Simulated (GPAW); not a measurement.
Runs of GPAW 26.7.0 on HgS. It takes space group F-43m (No. 216, cubic). Conventional cell: a = 5.852 Å, b = 5.852 Å, c = 5.852 Å, α = 90.00°, β = 90.00°, γ = 90.00°. Hg (site symmetry -43m) is surrounded by 4 S at 2.53 Å. S (site symmetry -43m) has 4 Hg at 2.53 Å as nearest neighbours. Measurements of this composition are mostly on another form, of space group No. 152.

| task | level | potentials or basis | spin | k mesh | cutoff (eV) | maxiter | band path | band points | spin axis theta (degrees) | spin axis phi (degrees) | mesh quality | gap on the mesh (eV) | pressure (GPa) | V0 of scaled cells (Å³/atom) | B0 (GPa) |
| --- | --- | --- | --- | --- | --- | --- | --- | --- | --- | --- | --- | --- | --- | --- | --- |
| single point | HSE06 | GPAW PAW data sets (gpaw-data 1.2.1), pw | off | 4 × 4 × 4 | 450 | 60 | - | - | - | - | coarse | (a) | - | - | - |
| equation of state | PBEsol+D4 | PAW data sets generated in the run's folder for this functional, pw | off | 6 × 6 × 6 | 600 | 150 | - | - | - | - | not flagged | - | - | 25.15 | 63 |
| band structure | mBEEF | GPAW PAW data sets (gpaw-data 1.2.1), pw | SOC, no magnetisation | 6 × 6 × 6 | 600 | 150 | GXWKGLUWLK,UX | 60 | 90 | 45 | not flagged | 0.06 | 3.3 | - | - |
| band structure | BLYP | PAW data sets generated in the run's folder for this functional, pw | SOC, no magnetisation | 6 × 6 × 6 | 600 | 150 | GXWKGLUWLK,UX | 80 | 90 | 45 | not flagged | 0.12 | 8.7 | - | - |
| band structure | MS2 | GPAW PAW data sets (gpaw-data 1.2.1), pw | SOC, no magnetisation | 6 × 6 × 6 | 600 | 150 | GXWKGLUWLK,UX | 60 | 0 | 0 | not flagged | 0.14 | 3.1 | - | - |
| equation of state | revPBE+D3 | the program's PAW data sets (release 1.2.1) made for this functional, pw | off | 6 × 6 × 6 | 600 | 150 | - | - | - | - | not flagged | - | - | (c) | (b) |

Alike in all rows: cell as given; smearing fermi-dirac 0.05 eV.

Q: Estimate the missing entries.

A: (a) 0.48; (b) 58; (c) 25.51.

Caveats: some runs use coarse meshes; the PAW data sets were made with another functional, which shifts forces and pressure a little (some runs); spin-orbit coupling was added after a scalar SCF, so levels and gaps hold it while energy, forces, pressure and moments don't (some runs); this program's spin-orbit splittings come out too wide for heavy elements (some runs); exact exchange converges slowly with the k mesh, and this mesh is small (some runs); spin-orbit coupling is left out, which moves the levels of the heavy elements (some runs); the mesh misses the band edges, which the band path finds closer together (some runs).

A k mesh can miss the band edges, and rows without SOC leave out spin-orbit coupling on Hg.

Runs at the PBE level aren't shown here.

Wall-clock times with 2 atoms in the input: BLYP band structure, 27 s; revPBE+D3 equation of state, 37 s; PBEsol+D4 equation of state, 51 s; mBEEF band structure, 55 s; MS2 band structure, 57 s; HSE06 single point, 31 min. They ran on one thread of Intel Xeon 6975P-C (Granite Rapids) or Intel Xeon Platinum 8559C (Emerald Rapids). The times give a sense of scale, and aren't a controlled comparison. The hosts were shared, so the times are rough.
